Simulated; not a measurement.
Density of states of CdSe

```
CELL_PARAMETERS angstrom
4.29850 0.00000 0.00000
-2.14925 3.72261 0.00000
0.00000 0.00000 7.01520
ATOMIC_POSITIONS crystal
Cd 0.66667 0.33333 0.00000
Cd 0.33333 0.66667 0.50000
Se 0.66667 0.33333 0.37500
Se 0.33333 0.66667 0.87500
```

The cell is COD entry 9011664, as deposited and not checked against the literature; nothing was relaxed. Its inner coordinates are ideal values, not refined ones.

Theory: DFT, PBE, all-electron LAPW, scalar-relativistic.

The runs use a Γ-centred 7×7×4 k mesh, Fermi–Dirac smearing of 0.02 eV, basis error target 0.5 meV/atom, no spin polarisation.

Which of the resolved shells contributes most in the top eV of the valence band?

Se 4p, with 91 % of all states there; Cd 4d follows with 5 %.

Where is the centre of the filled Cd 4d states between -14 eV and the top of the filled states?

-7.54 eV from the valence-band top.

Tabulate the density of states.

States per eV and cell, averaged over 0.4 eV, from -7.9 to 5.9 eV, with energies (bin centres) from the valence-band top; empty bins are left out. The partial columns, the largest 3 alone, are projections on Löwdin-orthogonalised atomic shells (those that the program's projection atoms carry: the occupied ones and, for some elements, an empty d or f shell; other empty shells have no column), summed over atoms of an element. Weights on diffuse s and p shells depend on that basis and aren't pure angular character.
| E (eV) | total | Cd 4d | Se 4p | Cd 5s |
| --- | --- | --- | --- | --- |
| -7.8 | 34.26 | 32.98 | 1.15 | 0.07 |
| -7.4 | 14.24 | 13.67 | 0.11 | 0.10 |
| -7.0 | 1.50 | 1.36 | 0.01 | 0.01 |
| -4.2 | 3.58 | 0.07 | 2.25 | 1.19 |
| -3.8 | 2.99 | 0.11 | 1.86 | 0.87 |
| -3.4 | 1.45 | 0.07 | 0.90 | 0.36 |
| -3.0 | 0.94 | 0.05 | 0.63 | 0.18 |
| -2.6 | 1.97 | 0.07 | 1.64 | 0.14 |
| -2.2 | 2.75 | 0.11 | 2.37 | 0.12 |
| -1.8 | 3.82 | 0.15 | 3.40 | 0.09 |
| -1.4 | 4.97 | 0.22 | 4.46 | 0.06 |
| -1.0 | 4.67 | 0.23 | 4.24 | 0.02 |
| -0.6 | 2.28 | 0.13 | 2.08 | 0.00 |
| -0.2 | 0.60 | 0.04 | 0.55 | 0.00 |
| 1.0 | 0.01 | 0.00 | 0.00 | 0.01 |
| 1.4 | 0.04 | 0.00 | 0.01 | 0.02 |
| 1.8 | 0.11 | 0.00 | 0.03 | 0.06 |
| 2.2 | 0.27 | 0.00 | 0.07 | 0.14 |
| 2.6 | 0.70 | 0.00 | 0.18 | 0.36 |
| 3.0 | 2.22 | 0.00 | 0.51 | 1.04 |
| 3.4 | 3.16 | 0.01 | 0.73 | 1.34 |
| 3.8 | 2.37 | 0.00 | 0.57 | 0.94 |
| 4.2 | 1.12 | 0.00 | 0.29 | 0.43 |
| 4.6 | 0.20 | 0.00 | 0.02 | 0.02 |
| 5.0 | 5.03 | 0.01 | 0.46 | 0.48 |
| 5.4 | 2.84 | 0.01 | 0.23 | 0.24 |
| 5.8 | 1.67 | 0.00 | 0.12 | 0.15 |

Cost: the run behind this (4 atoms in its input) took 3.1 min of wall time on one thread of Arm Neoverse V1, with a peak memory of 0.55 GiB. Command: `dft run input.yaml --threads 1 --pin off --max-ram 4096MiB --backend cpu --events-out ev --progress --plain --runs-dir out`. The host was shared, and the program was a development build.
